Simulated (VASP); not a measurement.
A run of VASP 6.6.1 is set up as follows.

File INCAR:

```
SYSTEM = SiC
PREC = Accurate
ENCUT = 600
EDIFF = 1E-6
ISMEAR = -1
SIGMA = 0.05
LREAL = .False.
LASPH = .True.
NELM = 100
ALGO = Fast
ISIF = 3
LWAVE = .False.
LCHARG = .False.
GGA = PE
IBRION = 2
NSW = 60
EDIFFG = -0.005
PSTRESS = 100
```

File KPOINTS:

```
Automatic mesh
0
Gamma
  10 10 10
  0 0 0
```

Contents of POSCAR:

```
SiC
1.0
    0.0000000000      2.1790000000      2.1790000000
    2.1790000000      0.0000000000      2.1790000000
    2.1790000000      2.1790000000      0.0000000000
Si C
1 1
Direct
    0.0000000000      0.0000000000      0.0000000000
    0.7500000000      0.7500000000      0.7500000000
```

Potentials or basis: VASP PAW PBE potentials, release 64 (Si, C).

Run with:

```bash
$ cat potpaw_PBE.64/Si/POTCAR potpaw_PBE.64/C/POTCAR > POTCAR
$ mpirun -np 1 vasp_std > vasp.out
```

(1) What does it give for the band gap on the k mesh?

(2) Estimate the space group after relaxing (to 0.05 Å).

Answers

(1) 1.33 eV, indirect (least direct gap 4.57 eV).

(2) F-43m (No. 216).

Caveat: the cell is relaxed towards a set pressure, so the enthalpy falls and the energy may rise.

Cost: the PBE cell relaxation behind this (2 atoms in its input) took 22 s of wall time on one MPI rank of Intel Xeon 6975P-C (Granite Rapids). The host was shared, so the time is rough.
